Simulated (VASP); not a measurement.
Write the native input for VASP 6.6.1 that does the following.

| Item | Value |
| --- | --- |
| Task | band structure |
| Functional | PBE |
| Potentials or basis | VASP PAW PBE potentials, release 64 (Si_GW, C_GW) |
| Cutoff | 600 eV |
| k mesh | 10 × 10 × 10 |
| Occupations | fermi-dirac, width 0.05 eV |
| Spin | no spin polarisation |
| Further INCAR settings | ALGO = Fast; EDIFF = 1e-06; NBANDS = 11 |

The system is SiC (Moissanite 3C).

```
Si C
1.0
     0.00000    2.17900    2.17900
     2.17900    0.00000    2.17900
     2.17900    2.17900    0.00000
Si C
1 1
Direct
  0.00000 0.00000 0.00000
  0.75000 0.75000 0.75000
```

One way to write it, as run:

POSCAR

```
SiC
1.0
    0.0000000000      2.1790000000      2.1790000000
    2.1790000000      0.0000000000      2.1790000000
    2.1790000000      2.1790000000      0.0000000000
Si C
1 1
Direct
    0.0000000000      0.0000000000      0.0000000000
    0.7500000000      0.7500000000      0.7500000000
```

INCAR.step1

```
SYSTEM = SiC
PREC = Accurate ; ENCUT = 600
EDIFF = 1E-6 ; ISMEAR = -1
SIGMA = 0.05 ; LREAL = .FALSE.
LASPH = .TRUE. ; NELM = 60
ALGO = Fast ; ISIF = 2
LWAVE = .FALSE. ; LCHARG = .TRUE.
GGA = PE ; NBANDS = 11
```

KPOINTS.step1

```
regular mesh
0
G
  10 10 10
  0 0 0
```

INCAR.step2

```
SYSTEM = SiC
PREC = Accurate ; ENCUT = 600
EDIFF = 1E-6 ; ISMEAR = 0
SIGMA = 0.05 ; LREAL = .FALSE.
LASPH = .TRUE. ; NELM = 60
ALGO = Fast ; ISIF = 2
LWAVE = .FALSE. ; LCHARG = .FALSE.
GGA = PE ; NBANDS = 11
ICHARG = 11
```

KPOINTS.step2

```
path GXWKGLUWLK,UX
10
line-mode
reciprocal
 0.0000000000  0.0000000000  0.0000000000  G
 0.5000000000  0.0000000000  0.5000000000  X

 0.5000000000  0.0000000000  0.5000000000  X
 0.5000000000  0.2500000000  0.7500000000  W

 0.5000000000  0.2500000000  0.7500000000  W
 0.3750000000  0.3750000000  0.7500000000  K

 0.3750000000  0.3750000000  0.7500000000  K
 0.0000000000  0.0000000000  0.0000000000  G

 0.0000000000  0.0000000000  0.0000000000  G
 0.5000000000  0.5000000000  0.5000000000  L

 0.5000000000  0.5000000000  0.5000000000  L
 0.6250000000  0.2500000000  0.6250000000  U

 0.6250000000  0.2500000000  0.6250000000  U
 0.5000000000  0.2500000000  0.7500000000  W

 0.5000000000  0.2500000000  0.7500000000  W
 0.5000000000  0.5000000000  0.5000000000  L

 0.5000000000  0.5000000000  0.5000000000  L
 0.3750000000  0.3750000000  0.7500000000  K

 0.6250000000  0.2500000000  0.6250000000  U
 0.5000000000  0.0000000000  0.5000000000  X
```

Potentials or basis: VASP PAW PBE potentials, release 64 (Si_GW, C_GW).

The run is started by

```sh
$ cat potpaw_PBE.64/Si_GW/POTCAR potpaw_PBE.64/C_GW/POTCAR > POTCAR
$ cp INCAR.step1 INCAR
$ cp KPOINTS.step1 KPOINTS
$ mpirun -np 1 vasp_std > vasp.out
$ cp INCAR.step2 INCAR
$ cp KPOINTS.step2 KPOINTS
$ mpirun -np 1 vasp_std > vasp.out
```

It gave:

The band gap on the k mesh is 1.36 eV, indirect (least direct gap 4.54 eV) and the band gap along the path is 1.36 eV, indirect (least direct gap 4.55 eV).

Caveat: the log is that of the step along the path at fixed density, whose energy, stress, charges and moments have no meaning.

It took 89 s on 1 thread of AMD EPYC 7571 (shared host), peak memory 0.14 GiB.
